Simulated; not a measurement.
**CoO: the effect of functional**

Crystal: CoO.

```
Co O
1.0
     3.21882    0.00000    0.00000
    -1.60941    2.78758    0.00000
     0.00000    0.00000    5.26334
Co O
2 2
Cartesian
  0.0000 1.8584 2.6494
  0.0000 0.0000 0.0183
  0.0000 1.8584 4.5873
  0.0000 0.0000 1.9559
```

Measurements of this composition are mostly on another form, of space group No. 225.

The cell isn't the ideal one: volume scaled by 1.02.

Alike in all runs:

| Quantity | Value |
| --- | --- |
| Program | unnamed code |
| Task | single point |
| Potentials or basis | all-electron LAPW, scalar-relativistic |
| Cutoff | 408 eV (chosen from the basis error) |
| Basis error allowed | 0.002 eV/atom |
| k mesh | 10 × 10 × 5 |
| Occupations | fermi-dirac, width 0.05 eV |
| Spin | collinear spin, ferromagnetic start |
| Starting moments | [2.0, 2.0, 0.0, 0.0] μB |

| functional | gap on the mesh (eV) | pressure (GPa) |
| --- | --- | --- |
| LDA | ? | ? |
| PBEsol | none | -11.6 |
| r2SCAN | 0.77 | -2.2 |

Q: What does the run with functional LDA give?

A: gap on the mesh none; pressure -19.7 GPa.

Caveats: the starting moments weren't kept; semilocal functionals often make such compounds metallic where correlation or magnetic order opens a gap, which also shifts bond lengths (some runs); an odd mesh through Γ misses points on the zone boundary, where band edges often lie (some runs).

A gap of «none» marks a metal or a gap under the smearing width.

Wall-clock times with 4 atoms in the input: LDA single point, 80 s; PBEsol single point, 99 s; r2SCAN single point, 1.9 min. They ran on 4 threads of Intel Xeon at 2.7 GHz. Launch command: `dft run input.yaml --threads 4 --pin off --max-ram 12288MiB --backend cpu --events-out ev --progress --plain --runs-dir out`. The times give a sense of scale, and aren't a controlled comparison. The hosts were shared, so the times are rough. The program was a development build.
